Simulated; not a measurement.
**NbH2: a sublattice moved along a line**

All numbers below come from DFT PBEsol, scalar-relativistic, plane waves, PAW. Cutoff 420 eV, Γ-centred 18×18×18 k-points, Gaussian smearing of 0.15 eV. No spin polarisation. Energies are free energies at this smearing, counted from the undisturbed cell; pressure is positive in compression.

Zero of the scan (as given, not relaxed at this level; it stands at -5.3 GPa, and it needn't be the usual structure):

```
Nb H
1.0
     0.00000    2.28150    2.28150
     2.28150    0.00000    2.28150
     2.28150    2.28150    0.00000
Nb H
1 2
Cartesian
  0.0000 0.0000 0.0000
  1.1407 1.1407 1.1407
  3.4223 3.4223 3.4223
```

Every H atom is moved by x along the Cartesian unit vector (-0.577, -0.577, -0.577); the cell and all other atoms stay fixed. The cell is metallic on the mesh throughout.

**Question.** Over the sampled range (-0.2000 to 0.1750), is the undisturbed cell the lowest point?

**Answer.** Yes, every other sampled point lies higher.

The scan:

| x (Å) | ΔE (meV/cell) |
| --- | --- |
| -0.2000 | 181.0 |
| -0.1000 | 42.0 |
| 0.0000 | 0.0 |
| 0.0250 | 2.6 |
| 0.0500 | 10.3 |
| 0.0750 | 23.4 |
| 0.1250 | 66.6 |
| 0.1500 | 97.6 |
| 0.1750 | 135.6 |

Run times: 9 of the runs behind this (PBEsol single point; inputs of 3 atoms) took 3.2 to 15 s of wall time each (median 11 s), on one thread of Arm Neoverse V2. Launch command: `dft run input.yaml --threads 1 --pin off --max-ram 2560MiB --backend cpu --events-out ev --progress --plain --runs-dir out`. The hosts were shared with other jobs. The program was a development build.
